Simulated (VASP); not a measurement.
The system is Nb2PC.

```
Nb P C
1.0
     3.32032    0.00000    0.00000
    -1.66016    2.87548    0.00000
     0.00000    0.00000   11.58538
Nb P C
4 2 2
Direct
  0.33333 0.66667 0.09997
  0.66667 0.33333 0.59997
  0.66667 0.33333 0.90003
  0.33333 0.66667 0.40003
  0.33333 0.66667 0.75000
  0.66667 0.33333 0.25000
  0.00000 0.00000 0.00000
  0.00000 0.00000 0.50000
```

The cell comes from a database or a generator and needn't be the stable form of this composition.

* Program: VASP 6.6.1
* Task: relaxation of cell and atoms
* Functional: r2SCAN
* Potentials or basis: VASP PAW PBE potentials, release 64 (Nb_sv, P, C)
* Cutoff: 600 eV
* k mesh: 9 × 9 × 3
* Occupations: gaussian, width 0.05 eV
* Spin: no spin polarisation

At the start: pressure -3.4 GPa; volume 13.83 Å³/atom.

Task: Where does the relaxation end?

Result: Over 3 steps the energy falls by 2.1 meV/atom and the volume is 13.64 Å³/atom (-1.4 %); space group P6_3/mmc (No. 194, to 0.05 Å).

Step by step:
| step | energy change (eV) | largest force (eV/Å) | pressure (GPa) | volume (Å³) |
| --- | --- | --- | --- | --- |
| 1 | 0.0000 | 0.1406 | -3.37 | 110.61 |
| 2 | 0.0556 | 0.2939 | 7.47 | 106.03 |
| 3 | -0.0167 | 0.0073 | -0.02 | 109.10 |

Final structure:
```xyz
8
Lattice="3.3056 0.0000 0.0000 -1.6528 2.8627 0.0000 0.0000 0.0000 11.5288" Properties=species:S:1:pos:R:3 pbc="T T T"
Nb    0.0000    1.9085    1.1504
Nb    1.6528    0.9542    6.9148
Nb    1.6528    0.9542   10.3784
Nb    0.0000    1.9085    4.6140
P     0.0000    1.9085    8.6466
P     1.6528    0.9542    2.8822
C     0.0000    0.0000    0.0000
C     0.0000    0.0000    5.7644
```

Caveat: the PAW data sets were made with another functional, which shifts forces and pressure a little.

Cost: the r2SCAN cell relaxation behind this (8 atoms in its input) took 19 min (wall time) on one MPI rank of AMD EPYC 9R45 (Zen 5). Command: `mpirun -np 1 vasp_std > vasp.out`. The host was shared, so the time is rough.
